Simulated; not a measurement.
Runs of the program on MnAu. It takes space group P4/mmm (No. 123, tetragonal). Conventional cell: a = 3.189 Å, b = 3.189 Å, c = 3.310 Å, α = 90.00°, β = 90.00°, γ = 90.00°. Around Au (site symmetry 4/mmm) lie 8 Mn at 2.80 Å and 4 Au at 3.19 Å. Around Mn (site symmetry 4/mmm) lie 8 Au at 2.80 Å and 4 Mn at 3.19 Å. The cell comes from a database or a generator and needn't be the stable form of this composition.

```tsv
task	level	cell	cutoff (eV)	pressure (GPa)	moment (μB)
band structure	r2SCAN	as given	248	-1.7	4.34
band structure	LDA	as given	248	-13.2	4.02
relaxation of cell and atoms	PBEsol	relaxed	-	0.0	3.92
relaxation of cell and atoms	PBEsol	relaxed to 10 GPa	-	10.0	3.84
relaxation of cell and atoms	PBEsol	relaxed to 30 GPa	-	30.0	3.73
band structure	PBEsol	as given	248	-7.8	(b)
relaxation of cell and atoms	PBEsol	relaxed to 5 GPa	-	5.0	3.86
relaxation of cell and atoms	PBEsol	relaxed to 20 GPa	-	20.0	(a)
```

Alike in all rows: potentials or basis all-electron LAPW, scalar-relativistic; spin collinear, ferromagnetic start; k mesh 8 × 8 × 8; smearing fermi-dirac 0.05 eV; basis error allowed 0.001 eV/atom.

Task: Fill in the values left out.

Result: (a) 3.78; (b) 4.11.

Timing: 8 timed runs behind this (inputs of 2 atoms) took 1.9 to 4.5 min of wall time each (median 2.9 min), on 2 threads of AMD EPYC 7R43 (Zen 3) or Intel Xeon at 2.5 GHz (Skylake/Cascade Lake). Among them: PBEsol band structure, 1.9 min; r2SCAN band structure, 3 min. The times give a sense of scale, and aren't a controlled comparison. The hosts were shared, and the program was a development build.
